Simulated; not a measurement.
A first try at a scan of one input key of PbSe, space group Pm-3m, using the program's Python interface.

`pbse.cif`
```cif
data_PbSe
_cell_length_a 3.784322
_cell_length_b 3.784322
_cell_length_c 3.784322
_cell_angle_alpha 90.00000
_cell_angle_beta 90.00000
_cell_angle_gamma 90.00000
_symmetry_space_group_name_H-M 'P 1'
_symmetry_Int_Tables_number 1
loop_
_symmetry_equiv_pos_as_xyz
'x, y, z'
loop_
_atom_site_label
_atom_site_type_symbol
_atom_site_fract_x
_atom_site_fract_y
_atom_site_fract_z
Pb1 Pb    0.000000    0.000000    0.000000
Se2 Se    0.500000    0.500000    0.500000
```

Script `edit_pbse.py`:
```python
"""Keys set on an Input object, for PbSe."""

import warnings

import dft as az
from ase.io import read
import pandas as pd

warnings.simplefilter("ignore", az.DeckWarning)

atoms = read("pbse.cif")
cell = az.Crystal.from_ase(atoms)

calculation = (
    cell.calculation()
    .functional("lda")
    .basis(550)
    .kpoints(density=2.3)
    .occupations(az.OccupationsMethod.FIXED)
    .band_table()
)
typed = calculation.input()
rows = []
for value in [2, 5, 10]:
    edited = typed.set(az.key.scf.mixing.ndim, value)
    summary = az.Session.from_dict(edited).plan().execute().report
    rows.append((value, summary["free_energy_ev"], summary["n_iterations"], len(summary["eigenvalues_ev"][0]) if "eigenvalues_ev" in summary else 0))
print(pd.DataFrame(rows, columns=["history", "F eV", "iterations", "bands listed"]).round(4).to_string(index=False))
print(edited.to_yaml())
```

`python edit_pbse.py` gives:
```text
RunWarning: iter 1: σ=0 fill of 15 bands saw a band overlap (occupied 9.2454 eV > unoccupied 8.5021 eV) — on an unconverged iterate often a transient of an unconverged empty band; one that stands at the close is told there (band_overlap_at_count); if the run fails to converge, the spectrum is likely genuinely metallic at σ=0 — use a smearing of finite width or the tetrahedron method (which not every kind of run takes: see the entry of scf.occupations.method in the input reference), with at [...]
RunWarning: the bands overlap at the fill by count (15 filled at each k-point of a channel): the highest filled level, 9.354340 eV at k-index 5, stands 0.8723 eV over the lowest empty one, 8.482053 eV at k-index 9, so that a fill of the lowest levels lies lower and no gap is reported. A metal, or a carrier in a host's bands, wants a smearing of finite width or the tetrahedron method (`scf.occupations.method`). A defect's level that its images broaden is meant whole, and this fill is then the right one; a shifted mesh or single k-points narrow the overlap
 history        F eV  iterations  bands listed
       2 -16985.9965           8            19
       5 -16985.9965           6            19
      10 -16985.9965           6            19
crystal:
  lattice:
    - [3.784322, 0.0, 0.0]
    - [0.0, 3.784322, 0.0]
    - [0.0, 0.0, 3.784322]
  atoms:
    - { symbol: Pb, position: [0.0, 0.0, 0.0] }
    - { symbol: Se, position: [0.5, 0.5, 0.5] }
basis:
  ecutwfc: 550.0
kpoints:
  mp_grid:
    kspacing: 0.4347826086956522
hamiltonian:
  xc: lda
scf:
  occupations:
    method: fixed
  mixing:
    ndim: 10
output:
  eigenvalues: true
```
(Warnings from the package without file and line, shortened, repeats left out.)

The script ran to its end, but the result can't be trusted. Why?

The fault: fixed occupations, though the bands overlap at this level of theory. The correction:

Script `edit_pbse.py`:
```python
"""Keys set on an Input object, for PbSe."""

import warnings

import dft as az
from ase.io import read
import pandas as pd

warnings.simplefilter("ignore", az.DeckWarning)

atoms = read("pbse.cif")
cell = az.Crystal.from_ase(atoms)

calculation = (
    cell.calculation()
    .functional("lda")
    .basis(550)
    .kpoints(density=2.3)
    .occupations("fermi_dirac", width=0.1)
    .band_table()
)
typed = calculation.input()
rows = []
for value in [2, 5, 10]:
    edited = typed.set(az.key.scf.mixing.ndim, value)
    summary = az.Session.from_dict(edited).plan().execute().report
    rows.append((value, summary["free_energy_ev"], summary["n_iterations"], len(summary["eigenvalues_ev"][0]) if "eigenvalues_ev" in summary else 0))
print(pd.DataFrame(rows, columns=["history", "F eV", "iterations", "bands listed"]).round(4).to_string(index=False))
print(edited.to_yaml())
```

The mended script runs so:

```console
$ python edit_pbse.py
 history        F eV  iterations  bands listed
       2 -16986.0988          10            19
       5 -16986.0988           7            19
      10 -16986.0988           7            19
crystal:
  lattice:
    - [3.784322, 0.0, 0.0]
    - [0.0, 3.784322, 0.0]
    - [0.0, 0.0, 3.784322]
  atoms:
    - { symbol: Pb, position: [0.0, 0.0, 0.0] }
    - { symbol: Se, position: [0.5, 0.5, 0.5] }
basis:
  ecutwfc: 550.0
kpoints:
  mp_grid:
    kspacing: 0.4347826086956522
hamiltonian:
  xc: lda
scf:
  occupations:
    method: fermi_dirac
    width: 0.1
  mixing:
    ndim: 10
output:
  eigenvalues: true
```

What to keep in mind:
- Total energies depend on the potentials; only differences at equal settings carry meaning. A total without «per atom» is that of the cell as typed.
- For a metal this k-point mesh is coarse: on a finer one energies can move by several to tens of meV an atom and pressures by half a GPa or more, differences at one mesh by less.
- Spin-orbit coupling, which matters for elements this heavy, is left out.
- This cell is a computed structure, which may not be the phase found in nature.
- It ran for 4 s on 1 thread of Arm Neoverse V2, on a shared host, peak memory 0.46 GiB.

(Lines on the test bed's own set-up are left out of the output.)
